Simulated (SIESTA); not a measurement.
The system is TiRh.

```
CELL_PARAMETERS angstrom
3.11520 0.00000 0.00000
0.00000 3.11520 0.00000
0.00000 0.00000 3.11520
ATOMIC_POSITIONS crystal
Rh 0.00000 0.00000 0.00000
Ti 0.50000 0.50000 0.50000
```

The cell comes from a database or a generator and needn't be the stable form of this composition.

| Item | Value |
| --- | --- |
| Program | SIESTA 5.4.2 |
| Task | single point |
| Functional | PBEsol |
| Potentials or basis | PseudoDojo 0.4 standard (PBEsol files) |
| Basis | DZP (energy shift 0.003 Ry; two zetas on semicore shells) |
| Grid cutoff | 800 Ry |
| Energy shift | 0.003 Ry |
| k mesh | 9 × 9 × 9 |
| Occupations | fermi-dirac, width 0.05 eV |
| Spin | no spin polarisation |

On this cell: pressure -7.3 GPa; largest force zero by symmetry; band gap on the k mesh none (metal or under the smearing width).

The same run follows on a disturbed copy (atoms moved at random, drawn with an rms of 0.05 Å):

```
Rh Ti
1.0
     3.11520    0.00000    0.00000
     0.00000    3.11520    0.00000
     0.00000    0.00000    3.11520
Rh Ti
1 1
Direct
  0.99062 0.00905 0.01545
  0.50750 0.49738 0.48607
```

Task: What does the disturbed cell give?

Result: The energy (extrapolated to zero smearing) moves by +13.6 meV/atom; pressure -6.6 GPa; largest force 0.495 eV/Å; band gap on the k mesh none (metal or under the smearing width).

Forces in eV/Å, atoms in the order of the input:
```
Rh   0.232 -0.162 -0.406
Ti  -0.233  0.162  0.400
```

Stress tensor (GPa, compression positive):
```
-6.47 -0.10 -0.22
-0.10 -6.34  0.17
-0.22  0.17 -6.91
```

Caveats: the basis of atomic orbitals isn't converged, which shifts pressures, moduli and gaps.

Timing: of two timed runs behind this (PBEsol single point; inputs of 2 atoms), the shorter took 78 s of wall time and the longer 81 s, on one thread of Arm Neoverse V2. Launch command of the longer: `siesta < TiRh.fdf > TiRh.out 2>&1`. The hosts were shared, so the times are rough.
